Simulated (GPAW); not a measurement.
# MgO (Fm-3m) in GPAW: notebook, part 2 of 2

GPAW 26.7.0. Earlier steps stand in the parts before.

### Step 3. Band structure, SOGGA

File run.py:

```python
import spglib
from ase import Atoms
from ase.dft.bandgap import bandgap
from ase.io import read, write
from ase.units import GPa
from gpaw import GPAW, PW, setup_paths

setup_paths.insert(0, '.')

atoms = read('MgO.cif')
cell, positions, numbers = spglib.find_primitive(
    (atoms.cell[:], atoms.get_scaled_positions(), atoms.numbers), symprec=1e-4)
atoms = Atoms(numbers, cell=cell, scaled_positions=positions, pbc=True)

calc = GPAW(mode=PW(800),
            xc='GGA_X_SOGGA+GGA_C_PBE_SOL',
            kpts={'size': (9, 9, 9), 'gamma': True},
            occupations={'name': 'fermi-dirac', 'width': 0.05},
            nbands=16,
            convergence={'density': 1e-05, 'energy': 1e-05},
            maxiter=150,
            txt='gpaw.txt')
atoms.calc = calc
energy = atoms.get_potential_energy()
forces = atoms.get_forces()
stress = atoms.get_stress()
calc.write('gs.gpw')
write('result.traj', atoms)
print(f'Energy: {energy:.6f} eV')
print('Forces (eV/A):')
print(forces.round(4))
print('Stress (GPa):', (stress / GPa).round(3))
print('Fermi level:', round(calc.get_fermi_level(), 4), 'eV')
print(f'Gap: {bandgap(calc)[0]:.4f} eV, direct: {bandgap(calc, direct=True)[0]:.4f} eV')

path = atoms.cell.bandpath('GXWKGLUWLK,UX', npoints=60, eps=1e-4)
bs_calc = calc.fixed_density(kpts=path, symmetry='off', nbands=24,
                             convergence={'bands': 'CBM+6.0', 'eigenstates': 1e-6}, txt='bands.txt')
bs = bs_calc.band_structure()
bs.write('bs.json')
print(f'Gap on the path: {bandgap(bs_calc)[0]:.4f} eV')
```

File MgO.cif:

```cif
data_MgO
_cell_length_a 4.19400279
_cell_length_b 4.19400279
_cell_length_c 4.19400279
_cell_angle_alpha 90.00000000
_cell_angle_beta 90.00000000
_cell_angle_gamma 90.00000000
_space_group_name_H-M_alt 'Fm-3m'
_space_group_name_Hall '-F 4 2 3'
_space_group_IT_number 225
loop_
_space_group_symop_operation_xyz
'x,y,z'
'-x,-y,-z'
'-y,x,z'
'y,-x,-z'
'-x,-y,z'
'x,y,-z'
'y,-x,z'
'-y,x,-z'
'x,-y,-z'
'-x,y,z'
'-y,-x,-z'
'y,x,z'
'-x,y,-z'
'x,-y,z'
'y,x,-z'
'-y,-x,z'
'z,x,y'
'-z,-x,-y'
'z,-y,x'
'-z,y,-x'
'z,-x,-y'
'-z,x,y'
'z,y,-x'
'-z,-y,x'
'-z,x,-y'
'z,-x,y'
'-z,-y,-x'
'z,y,x'
'-z,-x,y'
'z,x,-y'
'-z,y,x'
'z,-y,-x'
'y,z,x'
'-y,-z,-x'
'x,z,-y'
'-x,-z,y'
'-y,z,-x'
'y,-z,x'
'-x,z,y'
'x,-z,-y'
'-y,-z,x'
'y,z,-x'
'-x,-z,-y'
'x,z,y'
'y,-z,-x'
'-y,z,x'
'x,-z,y'
'-x,z,-y'
'x,y+1/2,z+1/2'
'-x,-y+1/2,-z+1/2'
'-y,x+1/2,z+1/2'
'y,-x+1/2,-z+1/2'
[... 63 lines left out ...]
'-z+1/2,y,-x+1/2'
'z+1/2,-x,-y+1/2'
'-z+1/2,x,y+1/2'
'z+1/2,y,-x+1/2'
'-z+1/2,-y,x+1/2'
'-z+1/2,x,-y+1/2'
'z+1/2,-x,y+1/2'
'-z+1/2,-y,-x+1/2'
'z+1/2,y,x+1/2'
'-z+1/2,-x,y+1/2'
'z+1/2,x,-y+1/2'
'-z+1/2,y,x+1/2'
'z+1/2,-y,-x+1/2'
'y+1/2,z,x+1/2'
'-y+1/2,-z,-x+1/2'
'x+1/2,z,-y+1/2'
'-x+1/2,-z,y+1/2'
'-y+1/2,z,-x+1/2'
'y+1/2,-z,x+1/2'
'-x+1/2,z,y+1/2'
'x+1/2,-z,-y+1/2'
'-y+1/2,-z,x+1/2'
'y+1/2,z,-x+1/2'
'-x+1/2,-z,-y+1/2'
'x+1/2,z,y+1/2'
'y+1/2,-z,-x+1/2'
'-y+1/2,z,x+1/2'
'x+1/2,-z,y+1/2'
'-x+1/2,z,-y+1/2'
'x+1/2,y+1/2,z'
'-x+1/2,-y+1/2,-z'
'-y+1/2,x+1/2,z'
'y+1/2,-x+1/2,-z'
'-x+1/2,-y+1/2,z'
'x+1/2,y+1/2,-z'
'y+1/2,-x+1/2,z'
'-y+1/2,x+1/2,-z'
'x+1/2,-y+1/2,-z'
'-x+1/2,y+1/2,z'
'-y+1/2,-x+1/2,-z'
'y+1/2,x+1/2,z'
'-x+1/2,y+1/2,-z'
'x+1/2,-y+1/2,z'
'y+1/2,x+1/2,-z'
'-y+1/2,-x+1/2,z'
'z+1/2,x+1/2,y'
'-z+1/2,-x+1/2,-y'
'z+1/2,-y+1/2,x'
'-z+1/2,y+1/2,-x'
'z+1/2,-x+1/2,-y'
'-z+1/2,x+1/2,y'
'z+1/2,y+1/2,-x'
'-z+1/2,-y+1/2,x'
'-z+1/2,x+1/2,-y'
'z+1/2,-x+1/2,y'
'-z+1/2,-y+1/2,-x'
'z+1/2,y+1/2,x'
'-z+1/2,-x+1/2,y'
'z+1/2,x+1/2,-y'
'-z+1/2,y+1/2,x'
'z+1/2,-y+1/2,-x'
'y+1/2,z+1/2,x'
'-y+1/2,-z+1/2,-x'
'x+1/2,z+1/2,-y'
'-x+1/2,-z+1/2,y'
'-y+1/2,z+1/2,-x'
'y+1/2,-z+1/2,x'
'-x+1/2,z+1/2,y'
'x+1/2,-z+1/2,-y'
'-y+1/2,-z+1/2,x'
'y+1/2,z+1/2,-x'
'-x+1/2,-z+1/2,-y'
'x+1/2,z+1/2,y'
'y+1/2,-z+1/2,-x'
'-y+1/2,z+1/2,x'
'x+1/2,-z+1/2,y'
'-x+1/2,z+1/2,-y'
loop_
_atom_site_label
_atom_site_type_symbol
_atom_site_symmetry_multiplicity
_atom_site_Wyckoff_symbol
_atom_site_fract_x
_atom_site_fract_y
_atom_site_fract_z
_atom_site_occupancy
Mg1 Mg 4 a 0.0000000000 0.0000000000 0.0000000000 1
O1 O 4 b 0.5000000000 0.0000000000 0.0000000000 1
```

Potentials or basis: PAW data sets generated in the run's folder for this functional, pw.

Run with:

```
gpaw-setup -f GGA_X_SOGGA+GGA_C_PBE_SOL Mg O
OMP_NUM_THREADS=1 python run.py
```

gpaw.txt:

```text
__  _  _
 | _ |_)|_||  |
 |__||  | ||/\| - 26.7.0

Input parameters:
  mode=PW(ecut=800.0),
  convergence={'density': 1e-05, 'energy': 1e-05},
  kpts=MonkhorstPack(size=(9, 9, 9), gamma=True),
  maxiter=150,
  nbands=16,
  occupations=Occupations(name='fermi-dirac', width=0.05),
  xc=XC(name='GGA_X_SOGGA+GGA_C_PBE_SOL')

Diagonalizing LCAO Hamiltonian
Converting LCAO to pw mode

              O

       Mg

Atoms  # Å, Bohr magnetons
|   | symbol |        x |        y |        z |    initial magnetic moments |
|---|--------|----------|----------|----------|-----------------------------|
| 0 |     Mg | 0.000000 | 0.000000 | 0.000000 | ( 0.0000,  0.0000,  0.0000) |
| 1 |      O | 2.097001 | 2.097001 | 2.097001 | ( 0.0000,  0.0000,  0.0000) |

Unit cell  # Å
| periodic |        x |        y |        z |  lengths |    angles |
|----------|----------|----------|----------|----------|-----------|
|      yes | 0.000000 | 2.097001 | 2.097001 | 2.965608 | 60.000000 |
|      yes | 2.097001 | 0.000000 | 2.097001 | 2.965608 | 60.000000 |
|      yes | 2.097001 | 2.097001 | 0.000000 | 2.965608 | 60.000000 |

Number of symmetries: 48
Symmetry operations  # r_c * U_cc + t_c -> r_c
|    | kind |            matrix            |
|----|------|------------------------------|
|  0 |  σ   |  1, 0, 0,  1, 0,-1,  1,-1, 0 |
|  1 |  C2  |  1, 0, 0,  1,-1, 0,  1, 0,-1 |
|  2 |  E   |  1, 0, 0,  0, 1, 0,  0, 0, 1 |
|  3 |  σ   |  1, 0, 0,  0, 0, 1,  0, 1, 0 |
|  4 |  C4  |  1, 0,-1,  1, 0, 0,  1,-1, 0 |
|  5 |  S6  |  1, 0,-1,  1,-1, 0,  1, 0, 0 |
|  6 |  σ   |  1, 0,-1,  0, 1,-1,  0, 0,-1 |
|  7 |  C3  |  1, 0,-1,  0, 0,-1,  0, 1,-1 |
|  8 |  S6  |  1,-1, 0,  1, 0, 0,  1, 0,-1 |
|  9 |  C4  |  1,-1, 0,  1, 0,-1,  1, 0, 0 |
| 10 |  C3  |  1,-1, 0,  0,-1, 1,  0,-1, 0 |
| 11 |  σ   |  1,-1, 0,  0,-1, 0,  0,-1, 1 |
| 12 |  σ   |  0, 1, 0,  1, 0, 0,  0, 0, 1 |
| 13 |  C4  |  0, 1, 0,  0, 1,-1, -1, 1, 0 |
| 14 |  C3  |  0, 1, 0,  0, 0, 1,  1, 0, 0 |
| 15 |  S6  |  0, 1, 0, -1, 1, 0,  0, 1,-1 |
| 16 |  C2  |  0, 1,-1,  1, 0,-1,  0, 0,-1 |
| 17 |  σ   |  0, 1,-1,  0, 1, 0, -1, 1, 0 |
| 18 |  S4  |  0, 1,-1,  0, 0,-1,  1, 0,-1 |
| 19 |  C4  |  0, 1,-1, -1, 1, 0,  0, 1, 0 |
| 20 |  C3  |  0, 0, 1,  1, 0, 0,  0, 1, 0 |
| 21 |  σ   |  0, 0, 1,  0, 1, 0,  1, 0, 0 |
| 22 |  S6  |  0, 0, 1,  0,-1, 1, -1, 0, 1 |
| 23 |  C4  |  0, 0, 1, -1, 0, 1,  0,-1, 1 |
| 24 |  S4  |  0, 0,-1,  1, 0,-1,  0, 1,-1 |
| 25 |  C3  |  0, 0,-1,  0, 1,-1,  1, 0,-1 |
| 26 |  C2  |  0, 0,-1,  0,-1, 0, -1, 0, 0 |
| 27 |  S6  |  0, 0,-1, -1, 0, 0,  0,-1, 0 |
| 28 |  S4  |  0,-1, 1,  1,-1, 0,  0,-1, 0 |
| 29 |  C4  |  0,-1, 1,  0, 0, 1, -1, 0, 1 |
| 30 |  C2  |  0,-1, 1,  0,-1, 0,  1,-1, 0 |
| 31 |  σ   |  0,-1, 1, -1, 0, 1,  0, 0, 1 |
| 32 |  C3  |  0,-1, 0,  1,-1, 0,  0,-1, 1 |
| 33 |  S6  |  0,-1, 0,  0, 0,-1, -1, 0, 0 |
| 34 |  S4  |  0,-1, 0,  0,-1, 1,  1,-1, 0 |
| 35 |  C2  |  0,-1, 0, -1, 0, 0,  0, 0,-1 |
| 36 |  C2  | -1, 1, 0,  0, 1, 0,  0, 1,-1 |
| 37 |  S6  | -1, 1, 0,  0, 1,-1,  0, 1, 0 |
| 38 |  S4  | -1, 1, 0, -1, 0, 1, -1, 0, 0 |
| 39 |  C3  | -1, 1, 0, -1, 0, 0, -1, 0, 1 |
| 40 |  S6  | -1, 0, 1,  0, 0, 1,  0,-1, 1 |
| 41 |  C2  | -1, 0, 1,  0,-1, 1,  0, 0, 1 |
| 42 |  C3  | -1, 0, 1, -1, 1, 0, -1, 0, 0 |
| 43 |  S4  | -1, 0, 1, -1, 0, 0, -1, 1, 0 |
| 44 |  C2  | -1, 0, 0,  0, 0,-1,  0,-1, 0 |
| 45 |  i   | -1, 0, 0,  0,-1, 0,  0, 0,-1 |
| 46 |  σ   | -1, 0, 0, -1, 1, 0, -1, 0, 1 |
| 47 |  C2  | -1, 0, 0, -1, 0, 1, -1, 1, 0 |

BZ-sampling:
  Number of BZ points: 729
  Number of IBZ points: 35

  Monkhorst-Pack size: [9, 9, 9]
  Monkhorst-Pack shift: [0, 0, 0]

K-points  # in reciprocal-cell coordinates
|     |                                coordinates |     weight |
|-----|--------------------------------------------|------------|
|   0 | (  0.00000000,   0.00000000,   0.00000000) | 0.00137174 |
|   1 | (  0.11111111,   0.11111111,   0.00000000) | 0.00823045 |
|   2 | (  0.11111111,   0.11111111,   0.11111111) | 0.01097394 |
|   3 | (  0.22222222,   0.11111111,   0.11111111) | 0.01646091 |
|   4 | (  0.22222222,   0.22222222,   0.00000000) | 0.00823045 |
|   5 | (  0.22222222,   0.22222222,   0.11111111) | 0.03292181 |
|   6 | (  0.22222222,   0.22222222,   0.22222222) | 0.01097394 |
|   7 | (  0.33333333,   0.22222222,   0.11111111) | 0.03292181 |
|   8 | (  0.33333333,   0.22222222,   0.22222222) | 0.03292181 |
|   9 | (  0.33333333,   0.33333333,  -0.33333333) | 0.01646091 |
| ... |                                            |            |
|  34 | (  0.44444444,   0.44444444,   0.44444444) | 0.01097394 |

Plane wave coefficients: 958
Cutoff: 800.0 eV

Spin-components: 1 (collinear spins)
Bands:           16
Projectors:      10
Spin-degeneracy: 2
Datatype:        complex128

Parallelization:
  kpt:    1
  domain: 1
  band:   1

Density:
  Valence electrons: 16.0
  Components: 1
  Grid points: [20 20 20]
  Charge: 0.0  # |e|

Potential:
  Grid points: [20 20 20]

species:
  Mg:
    name:    Magnesium
    Z:       12.0
    valence: 10
    core:    2
    charge:  0.0  # [|e|]
    compensation charges:
      type: gauss
      rc: 0.33  # [Å]
      lmax: 2
    cutoffs:
      filter: 1.86  # [Å]
      core: 0.54  # [Å]
    projectors
    | kind |    occ | energy [eV] | rcut [Å] |
    |------|--------|-------------|----------|
    |   2s |  2.000 |     -79.580 |    1.090 |
    |   3s |  2.000 |      -4.684 |    1.090 |
    |   2p |  6.000 |     -46.555 |    1.085 |
    |   3p |  0.000 |      -1.310 |    1.085 |
    |    d |        |       0.000 |    1.037 |

    Using partial waves for Mg as LCAO basis

  O:
    name:    Oxygen
    Z:       8.0
    valence: 6
    core:    2
    charge:  0.0  # [|e|]
    compensation charges:
      type: gauss
      rc: 0.21  # [Å]
      lmax: 2
    cutoffs:
      filter: 1.17  # [Å]
      core: 0.83  # [Å]
    projectors
    | kind |    occ | energy [eV] | rcut [Å] |
    |------|--------|-------------|----------|
    |   2s |  2.000 |     -23.813 |    0.688 |
    |   2p |  4.000 |      -8.988 |    0.598 |
    |    s |        |       3.399 |    0.688 |
    |    p |        |      18.223 |    0.598 |
    |    d |        |       0.000 |    0.619 |

    Using partial waves for O as LCAO basis

Reference energy: -7471.274951  # eV

eigensolver:
  PPCG
  Converge bands: occupied
  niter=2

density mixing:
  MSR1-Mixer
  Pratt-step length: 0.05
  Maximum mixing coefficient: 0.75
  Old densities: 10
  SVD Regularization: 0.005
  Good broyden scale: 1.0
  Trust region scale: 1.0
  Backstep threshold: 4.0
  History deletion threshold: 6.0
  Fourier metric: weight=20.0, sigma=0.015

occupation numbers:
  Fermi-Dirac:
    width: 0.0500  # eV

poisson solver:
  ecut: 6400.0  # eV

xc functional:
  name: GGA_X_SOGGA+GGA_C_PBE_SOL with 2 nearest neighbor stencil

convergence criteria:
[... 6 lines left out ...]
|iter     | |      energy | eigst |  dens |
|---------|-|-------------|-------|-------|
|iter:   1| |  -14.143988 | +0.15 |       |
|iter:   2| |  -13.809538 | -2.40 | -1.00 |
|iter:   3| |  -12.880155 | -1.46 | -1.05 |
|iter:   4| |  -12.878088 | -3.62 | -1.60 |
|iter:   5| |  -12.879321 | -3.67 | -1.87 |
|iter:   6| |  -12.879337 | -5.88 | -3.07 |
|iter:   7| |  -12.879344c| -6.63 | -3.46 |
|iter:   8| |  -12.879344c| -8.49c| -4.50 |
|iter:   9| |  -12.879344c| -8.74c| -5.32c|

Converged in 9 steps
Energy contributions relative to reference atoms: (reference = -7471.274951)

Energy contributions:
  Kinetic:          12.077795
  Coulomb:         -10.274453
  Zero:              0.174799
  External:          0.000000
  Xc:              -14.857485
  Entropy:          -0.000000
  Spinorbit:         0.000000
  ----------------------------
  Free energy:     -12.879344
  Extrapolated:    -12.879344

dipole moment: (-6.019988, -6.019988, -6.019988)  # |e|*Ang

Fermi level: 5.806
Eigenvalues  # (at kpt = [0.000, 0.000, 0.000])
| band index |      eig [eV] | occ [0-2] |
|------------|---------------|-----------|
|          0 |       -67.055 |     2.000 |
|          1 |       -34.011 |     2.000 |
|          2 |       -34.011 |     2.000 |
|          3 |       -34.011 |     2.000 |
|          4 |       -12.346 |     2.000 |
|          5 |         4.878 |     2.000 |
[... 8 lines left out ...]
|         14 |        26.384 |     0.000 |
|         15 |        29.410 |     0.000 |

Gap: 4.774 eV
Transition (v -> c):
  (s=0, k=0, n=7, [0.00, 0.00, 0.00]) -> (s=0, k=0, n=8, [0.00, 0.00, 0.00])
No difference between direct/indirect transitions

Forces  # eV/Ang
|       x |        y |       z |
|---------|----------|---------|
| 0.00000 |  0.00000 | 0.00000 |  # Mg   0
| 0.00000 | -0.00000 | 0.00000 |  # O    1

Stress tensor  # eV/Ang^3
|         x |         y |         z |
|-----------|-----------|-----------|
| -0.016506 | -0.000000 | -0.000000 |
| -0.000000 | -0.016506 |  0.000000 |
| -0.000000 |  0.000000 | -0.016506 |

# Writing to gs.gpw (mode='')
```

Wall time 22 s (1 thread of Arm Neoverse V1, shared host); peak memory 0.2 GiB.

What came out:

```
Free energy             : -12.8793 eV
Pressure                : 2.6 GPa
Band gap on the k mesh  : 4.77 eV, direct
Band gap along the path : 4.77 eV, direct
```

Levels at the corners of the path, in eV from the valence-band top:
| point | band 6 | band 7 | band 8 | band 9 | band 10 |
| --- | --- | --- | --- | --- | --- |
| Γ | 0.00 | 0.00 | 0.00 | 4.77 | 15.71 |
| X | -4.17 | -1.38 | -1.38 | 8.95 | 10.04 |
| W | -3.03 | -3.03 | -1.82 | 11.59 | 11.59 |
| K | -3.58 | -2.78 | -1.17 | 10.00 | 11.86 |
| Γ | 0.00 | 0.00 | 0.00 | 4.77 | 15.71 |
| L | -4.73 | -0.67 | -0.67 | 7.83 | 12.66 |
| U | -3.58 | -2.78 | -1.17 | 10.00 | 11.86 |
| W | -3.03 | -3.03 | -1.82 | 11.59 | 11.59 |
| L | -4.73 | -0.67 | -0.67 | 7.83 | 12.66 |
| K | -3.58 | -2.78 | -1.17 | 10.00 | 11.86 |
| U | -3.58 | -2.78 | -1.17 | 10.00 | 11.86 |
| X | -4.17 | -1.38 | -1.38 | 8.95 | 10.04 |

### Step 4. Equation of state, revTPSS+D4

File run.py:

```python
from ase.calculators.mixing import SumCalculator
from ase.eos import EquationOfState
from ase.io import Trajectory, read
from ase.units import GPa
from dftd4.ase import DFTD4
from gpaw import GPAW, PW

atoms = read('MgO.cif')

traj = Trajectory('eos.traj', 'w')
volumes, energies = [], []
for x in [0.94, 0.96, 0.98, 1.0, 1.02, 1.04, 1.06]:
    a = atoms.copy()
    a.set_cell(atoms.cell * x**(1 / 3), scale_atoms=True)
    calc = GPAW(mode=PW(800),
                xc='MGGA_X_REVTPSS+MGGA_C_REVTPSS',
                kpts={'size': (9, 9, 9), 'gamma': True},
                occupations={'name': 'fermi-dirac', 'width': 0.05},
                nbands=16,
                convergence={'density': 1e-05, 'energy': 1e-05},
                eigensolver='davidson',
                maxiter=150,
                txt=f'eos-{x:.2f}.txt')
    a.calc = SumCalculator([calc, DFTD4(method='revtpss')])
    energies.append(a.get_potential_energy())
    volumes.append(a.get_volume())
    p = -a.get_stress()[:3].mean() / GPa
    calc.write(f'eos-{x:.2f}.gpw')
    traj.write(a)
    print(f'{x:.2f} {volumes[-1]:10.4f} A^3 {energies[-1]:14.6f} eV {p:9.3f} GPa', flush=True)

v0, e0, B = EquationOfState(volumes, energies, eos='birchmurnaghan').fit()
print(f'V0 = {v0:.4f} A^3, E0 = {e0:.6f} eV, B0 = {B / GPa:.2f} GPa')
```

File MgO.cif:

```cif
data_MgO
_cell_length_a 2.96560781
_cell_length_b 2.96560781
_cell_length_c 2.96560781
_cell_angle_alpha 60.00000000
_cell_angle_beta 60.00000000
_cell_angle_gamma 60.00000000
_space_group_name_H-M_alt 'P1'
_space_group_name_Hall 'P 1'
_space_group_IT_number 1
loop_
_space_group_symop_operation_xyz
'x,y,z'
loop_
_atom_site_label
_atom_site_type_symbol
_atom_site_symmetry_multiplicity
_atom_site_Wyckoff_symbol
_atom_site_fract_x
_atom_site_fract_y
_atom_site_fract_z
_atom_site_occupancy
Mg1 Mg 1 a 0.0000000000 0.0000000000 0.0000000000 1
O1 O 1 a 0.5000000000 0.5000000000 0.5000000000 1
```

Potentials or basis: GPAW PAW data sets (gpaw-data 1.2.1), pw.

Run with:

```
OMP_NUM_THREADS=1 python run.py
```

Wall time 2.8 min (1 thread of Intel Xeon Platinum 8488C (Sapphire Rapids), shared host); peak memory 0.49 GiB.

The run converged. Its results:

* Equilibrium volume: 9.33 Å³/atom (rough: see the caveat)
* Bulk modulus: 164 GPa (rough)

Energy against volume, from the lowest point:
```csv
volume (Å³/atom),energy (meV/atom)
8.668,27.22
8.853,13.40
9.037,4.67
9.221,0.36
9.406,0.00
9.590,3.23
9.775,9.69
```

Caveat: the PAW data sets were made with another functional, which shifts forces and pressure a little.

### Step 5. Overview

| task | level | potentials or basis | band path | band points | eigensolver | gap on the mesh (eV) |
| --- | --- | --- | --- | --- | --- | --- |
| band structure | BEEF-vdW | GPAW PAW data sets (gpaw-data 1.2.1), pw | GXWKGLUWLK,UX | 60 | - | 5.24 |
| band structure | SOGGA | PAW data sets generated in the run's folder for this functional, pw | GXWKGLUWLK,UX | 60 | - | 4.77 |
| equation of state | revTPSS+D4 | GPAW PAW data sets (gpaw-data 1.2.1), pw | - | - | davidson | - |

Alike in all rows: no spin polarisation; cell as given; k mesh 9 × 9 × 9; cutoff (eV) 800; smearing fermi-dirac 0.05 eV.

Caveats: the PAW data sets were made with another functional, which shifts forces and pressure a little (some runs).

Total energies depend on the potentials used, so only differences within one code and one set of settings carry meaning.

### Step 6. Comparison with measurements

Step 2. A measured gap of MgO is 7.83 eV (quoted in “Electronic structure of alkaline earth and post-transition metal oxides”, 2009, arxiv:0908.1581); the calculated 5.24 eV misses it by -2.59 eV. The value is that of BEEF-vdW, without temperature or zero-point motion. The cell is a database's relaxed one, not the measured one, which moves gaps too.

Step 3. A measured gap of MgO is 7.83 eV (quoted in “Electronic structure of alkaline earth and post-transition metal oxides”, 2009, arxiv:0908.1581); the calculated 4.77 eV misses it by -3.06 eV. The value is that of SOGGA, without temperature or zero-point motion. The cell is a database's relaxed one, not the measured one, which moves gaps too.
